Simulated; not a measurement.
# AsRu (Pnma): notebook

The runs below take AsRu through relaxation of cell and atoms, with LDA, PBE, PBEsol, RPBE.

All numbers are computed with an electronic-structure code; they aren't measurements. Logs are shortened: lines on timing, memory, paths and dates and some standing lists are left out, and cuts for length are marked.

### 1 The structure

The structure is orthorhombic, space group Pnma (No. 62). Conventional cell: a = 5.732 Å, b = 3.343 Å, c = 6.369 Å, α = 90.00°, β = 90.00°, γ = 90.00°. Ru (site symmetry m) is surrounded by 6 As at 2.44 to 2.60 Å. Around As (site symmetry m) lie 6 Ru at 2.44 to 2.60 Å.

The cell is a database's computed one.

### 2 Relaxation of cell and atoms, LDA

File input.yaml:

```yaml
crystal:
  lattice:
    - [5.7315034, 0.0, 0.0]
    - [0.0, 3.34277818, 0.0]
    - [0.0, 0.0, 6.36869092]
  atoms:
    - { symbol: Ru, position: [0.00542911, 0.75, 0.20446356] }
    - { symbol: Ru, position: [0.99457089, 0.25, 0.79553644] }
    - { symbol: Ru, position: [0.50542911, 0.75, 0.29553644] }
    - { symbol: Ru, position: [0.49457089, 0.25, 0.70446356] }
    - { symbol: As, position: [0.80377985, 0.75, 0.56990481] }
    - { symbol: As, position: [0.19622015, 0.25, 0.43009519] }
    - { symbol: As, position: [0.30377985, 0.75, 0.93009519] }
    - { symbol: As, position: [0.69622015, 0.25, 0.06990481] }
hamiltonian:
  xc: lda
  pseudopotentials: { kind: paw }
kpoints:
  mp_grid: { grid: [5, 8, 4] }
scf:
  occupations: { method: fermi_dirac, width: 0.05 }
output:
  forces: true
  stress: true
  eigenvalues: true
  write_density: true
  write_potential: true
  elf: true
  volumetric_format: npy
relax:
  f_tol: 0.01
  max_steps: 40
  cell: { stress_tol: 0.05 }
```

Potentials or basis: built-in PAW.

Launch:

```
$ dft run input.yaml --threads 4 --pin off --max-ram 11264MiB --backend cpu --events-out ev --progress --plain --runs-dir out
```

The program printed:

```text
Warning: RAYON_NUM_THREADS=4 ignored (pool sized by the plan → 4); use --threads N
Engine: dft, aarch64-unknown-linux-gnu
Pseudopotentials: kind: paw
Pseudopotential: Ru, paw, valence charge 16, recommended cutoff 420 eV (normal), Ru.paw
Pseudopotential: As, paw, valence charge 15, recommended cutoff 420 eV (normal), As.paw
Functional definition: SPW92
  exchange = slater_x
  correlation = pw_c
Crystal: 8 atoms, lattice volume = 122.019 Å³
Basis set: ecut = 420 eV, 2401 PW (Γ)
Bands: 75, of which v1, the nominal top of the filled ones, is band 62 counted from 1 (61 counted from 0)
Symmetry: 8 space group operations
Space group: Pnma (ITA 62), of the structure as read, at distance tolerance 5.0e-5 Å
k-points: 45 of 160
Non-local potential: Ru, projectors of the file, l = 0: 3, l = 1: 2, l = 2: 2, l = 3: 1
Non-local potential: As, projectors of the file, l = 0: 2, l = 1: 2, l = 2: 3, l = 3: 1
PAW form: soft (Blöchl's): semilocal exchange-correlation on the pseudo side does not see the compensation charge
PAW frozen core: Ru, regenerated for the run's functional, and the local potential with it (the file was generated under x = pbe(κ = 0.804, μ = 0.2195149727645171), c = pbe(β = 0.06672455060314922))
PAW frozen core: As, regenerated for the run's functional, and the local potential with it (the file was generated under x = pbe(κ = 0.804, μ = 0.2195149727645171), c = pbe(β = 0.06672455060314922))
PAW one-centre angular grid: Ru, 590 points (default); XC on 64 Gauss nodes
PAW one-centre angular grid: As, 590 points (default); XC on 64 Gauss nodes
[... 132 lines left out ...]
  atom   7  As     0.00099873     0.00000000    -0.00189583
  atom   8  As    -0.00099873    -0.00000000     0.00189583
  max |Σ_I F_I| component: 6.51e-19 eV/Å
--- Stress (GPa, compression-positive) ---
        0.005205      -0.000000       0.000000
       -0.000000      -0.012870       0.000000
        0.000000       0.000000       0.004642
  P = ⅓ Tr σ = -0.0010 GPa (-0.010 kbar)
--- Band table (eV; the first three rows and the last of 45) ---
  k-point 0: bands = ["-53.3624", "-53.3489", "-53.3357", "-53.3227", "-23.7270", "-23.7059", "-23.5105", "-23.5008", "-23.4527", "-23.4408", "-23.4246", "-23.4138", "-23.3986", "-23.3828", "-23.3816", "-23.3541", "-17.3538", "-17.3503", "-17.3414", "-17.3375", "-17.3332", "-17.3326", "-17.3215", "-17.3206", "-17.2987", "-17.2897", "-17.2883", "-17.2882", "-17.2881", "-17.2870", "-17.2867", "-17.2859", "-17.2841", "-17.2790", "-17.2737", "-17.2719", "4.4363", "6.3813", "7.1618", "7.8497", "11.6785", "11.8825", "13.7946", "13.8337", "14.3651", "14.4751", "14.5283", "14.6256", "14.9000", "15.3529", "16.3082", "16.3675", "16.7148", "16.9106", "16.9657", "17.0032", "17.5510", "17.8217", "18.0811", "18.1155", "18.1885", "18.6233", "18.7386", "19.7439", "20.1925", "21.3025", "21.6052", "21.7063", "21.7146", "23.3509", "24.1158", "24.6042", "25.1696", "25.3189", "25.4537"]
  k-point 1: bands = ["-53.3610", "-53.3520", "-53.3327", "-53.3240", "-23.7239", "-23.7090", "-23.5072", "-23.5003", "-23.4502", "-23.4368", "-23.4332", "-23.4089", "-23.4046", "-23.3846", "-23.3764", "-23.3580", "-17.3532", "-17.3507", "-17.3408", "-17.3381", "-17.3330", "-17.3326", "-17.3215", "-17.3208", "-17.2975", "-17.2906", "-17.2896", "-17.2888", "-17.2877", "-17.2867", "-17.2866", "-17.2856", "-17.2836", "-17.2800", "-17.2731", "-17.2719", "4.6448", "5.9477", "7.3516", "7.7796", "11.5115", "12.8676", "13.0983", "13.8660", "14.2550", "14.4871", "14.6788", "14.7642", "15.0681", "15.3668", "15.8752", "16.4997", "16.5238", "16.5969", "17.0356", "17.0465", "17.4262", "17.5317", "17.6398", "18.1176", "18.3215", "18.4480", "19.5875", "19.8896", "20.5373", "21.0813", "21.5070", "21.5377", "22.2930", "23.5098", "23.5486", "24.8410", "25.2278", "25.8359", "26.1791"]
  k-point 2: bands = ["-53.3571", "-53.3571", "-53.3277", "-53.3277", "-23.7165", "-23.7165", "-23.5018", "-23.5018", "-23.4434", "-23.4434", "-23.4252", "-23.4252", "-23.3930", "-23.3930", "-23.3669", "-23.3669", "-17.3519", "-17.3519", "-17.3395", "-17.3395", "-17.3326", "-17.3326", "-17.3212", "-17.3212", "-17.2944", "-17.2944", "-17.2894", "-17.2894", "-17.2868", "-17.2868", "-17.2865", "-17.2865", "-17.2818", "-17.2818", "-17.2723", "-17.2723", "5.2142", "5.2142", "7.5972", "7.5972", "12.0748", "12.0748", "13.8866", "13.8866", "14.4785", "14.4785", "14.6880", "14.6880", "15.1091", "15.1091", "15.8882", "15.8882", "16.4414", "16.4414", "17.0191", "17.0191", "17.4080", "17.4080", "17.7553", "17.7553", "18.3100", "18.3100", "20.5588", "20.5588", "20.8566", "20.8566", "20.9582", "20.9582", "23.2707", "23.2707", "24.1164", "24.1164", "26.1684", "26.1684", "26.2499"]
  k-point 44: bands = ["-53.3424", "-53.3424", "-53.3343", "-53.3343", "-23.6171", "-23.6171", "-23.5432", "-23.5432", "-23.5170", "-23.5170", "-23.4958", "-23.4958", "-23.4029", "-23.4029", "-23.3920", "-23.3920", "-17.3441", "-17.3441", "-17.3435", "-17.3435", "-17.3231", "-17.3231", "-17.3226", "-17.3226", "-17.2919", "-17.2919", "-17.2910", "-17.2910", "-17.2867", "-17.2867", "-17.2856", "-17.2856", "-17.2727", "-17.2727", "-17.2723", "-17.2723", "7.1685", "7.1685", "7.3613", "7.3613", "11.9370", "11.9370", "12.4611", "12.4611", "14.2971", "14.2971", "14.6825", "14.6825", "15.0216", "15.0216", "15.0361", "15.0361", "16.4984", "16.4984", "16.8871", "16.8871", "18.0019", "18.0019", "18.1935", "18.1935", "18.9889", "18.9889", "19.0319", "19.0319", "21.1540", "21.1540", "21.8409", "21.8409", "22.5884", "22.5884", "22.8037", "22.8037", "24.1053", "24.1053", "25.1595"]
--- Relaxed structure (7 steps of the walk, 7 accepted, 1 SCFs on fresh bases) ---
  F+E_penalty+E_count = -42130.09328443 eV   max|allowed force component| = 1.896e-3 eV/Å   (the final SCF, on the basis selected at the relaxed cell)
  cell:  # Å, volume = 117.0878 Å³
    - [5.641524049283227, -4.5623381656502476e-33, -3.3382962187684736e-34]
    - [-2.6608872760883073e-33, 3.305841756321468, -4.687870369893148e-18]
    - [-3.709424095733959e-34, -8.93137260423171e-18, 6.2781692197942975]
  atoms:
    - { symbol: Ru, position: [-0.003185777011906082, 0.7499999999999999, 0.20260666445626246] }
    - { symbol: Ru, position: [1.003185777011906, 0.24999999999999997, 0.7973933355437376] }
    - { symbol: Ru, position: [0.4968142229880939, 0.7499999999999999, 0.29739333554373754] }
    - { symbol: Ru, position: [0.503185777011906, 0.24999999999999997, 0.7026066644562626] }
    - { symbol: As, position: [0.8041590340203562, 0.7499999999999999, 0.5692655571507909] }
    - { symbol: As, position: [0.19584096597964362, 0.24999999999999997, 0.4307344428492093] }
    - { symbol: As, position: [0.3041590340203564, 0.7499999999999999, 0.9307344428492095] }
    - { symbol: As, position: [0.6958409659796436, 0.24999999999999997, 0.06926555715079068] }
```

rho_z.tsv:

```text
# z_ang	rho[e/angstrom^3]
# format = dft-planar-average/11
# lattice	5.641524049	-0.000000000	-0.000000000
# lattice	-0.000000000	3.305841756	-0.000000000
# lattice	-0.000000000	-0.000000000	6.278169220
# sites	8
# site	44	-0.017972638	2.479381317	1.271998925
# site	44	5.659496687	0.826460439	5.006170295
# site	44	2.802789387	2.479381317	1.867085685
# site	44	2.838734662	0.826460439	4.411083534
# site	33	4.536682530	2.479381317	3.573945499
# site	33	1.104841519	0.826460439	2.704223721
# site	33	1.715920505	2.479381317	5.843308331
# site	33	3.925603544	0.826460439	0.434860889
0.000000	7.444273e-1
0.139515	8.350832e-1
0.279030	1.030243e0
0.418545	1.165858e0
0.558059	1.147683e0
0.697574	1.036564e0
[... 37 lines left out ...]
5.999139	1.030243e0
6.138654	8.350832e-1
```

v_z.tsv:

```text
# z_ang	v_es[eV]	v_tot[eV]
# format = dft-planar-average/11
# xc	lda
# density_cutoff_ev	1680
# datasets	Ru=:simpson_from_first_knot:soft:shift=-1722341	As=:simpson_from_first_knot:soft:shift=-2667139
# lattice	5.641524049	-0.000000000	-0.000000000
# lattice	-0.000000000	3.305841756	-0.000000000
# lattice	-0.000000000	-0.000000000	6.278169220
# sites	8
# site	44	-0.017972638	2.479381317	1.271998925
# site	44	5.659496687	0.826460439	5.006170295
# site	44	2.802789387	2.479381317	1.867085685
# site	44	2.838734662	0.826460439	4.411083534
# site	33	4.536682530	2.479381317	3.573945499
# site	33	1.104841519	0.826460439	2.704223721
# site	33	1.715920505	2.479381317	5.843308331
# site	33	3.925603544	0.826460439	0.434860889
0.000000	1.433816e1	2.605203e0
0.139515	1.452467e1	2.763110e0
0.279030	1.493511e1	3.083146e0
0.418545	1.505447e1	3.041079e0
0.558059	1.426573e1	2.019998e0
0.697574	1.248023e1	-4.326861e-2
[... 37 lines left out ...]
5.999139	1.493511e1	3.083146e0
6.138654	1.452467e1	2.763110e0
```

Wall time 53 s (4 threads of Arm Neoverse V2, shared host); peak memory 0.7 GiB.

What came out:

```
Free energy                            : -42130.0933 eV
Relaxed volume                         : 14.64 Å³/atom
Relaxed cell                           : a = 5.642 Å, b = 3.306 Å, c = 6.278 Å, α = 90.00°, β = 90.00°, γ = 90.00°
Space group after relaxing (to 0.05 Å) : Pnma (No. 62)
Energy gained by relaxing              : 17.4 meV/atom
Ionic steps                            : 8
Pressure after relaxing                : 0.0 GPa
Band gap on the k mesh                 : none (metal or under the smearing width)
```

Forces in eV/Å, atoms in the order of the input:
```
Ru  -0.001  0.000  0.002
Ru   0.001  0.000 -0.002
Ru  -0.001  0.000 -0.002
Ru   0.001  0.000  0.002
As   0.001  0.000  0.002
As  -0.001  0.000 -0.002
As   0.001  0.000 -0.002
As  -0.001  0.000  0.002
```

The path:
```csv
step,energy change (eV),largest force (eV/Å),volume (Å³)
1,0.0000,0.1348,122.02
2,-0.0717,0.2212,114.26
3,-0.1328,0.1201,117.32
4,-0.1351,0.0986,117.14
5,-0.1395,0.0400,117.06
6,-0.1405,0.0123,117.07
7,-0.1405,0.0021,117.09
8,-0.1395,0.0021,117.09
```

Final structure:
```xyz
8
Lattice="5.6415 0.0000 0.0000 0.0000 3.3058 0.0000 0.0000 0.0000 6.2782" Properties=species:S:1:pos:R:3 pbc="T T T"
Ru   -0.0180    2.4794    1.2720
Ru    5.6595    0.8265    5.0062
Ru    2.8028    2.4794    1.8671
Ru    2.8387    0.8265    4.4111
As    4.5367    2.4794    3.5739
As    1.1048    0.8265    2.7042
As    1.7159    2.4794    5.8433
As    3.9256    0.8265    0.4349
```

Caveat: the plane-wave basis is chosen anew once the cell has moved, so the energies of steps on either side of that aren't comparable; the PAW data sets come from PBE, with cores solved anew for the run's functional, which leaves a small shift of forces and pressure.

(Part 1 of 3 ends here.)
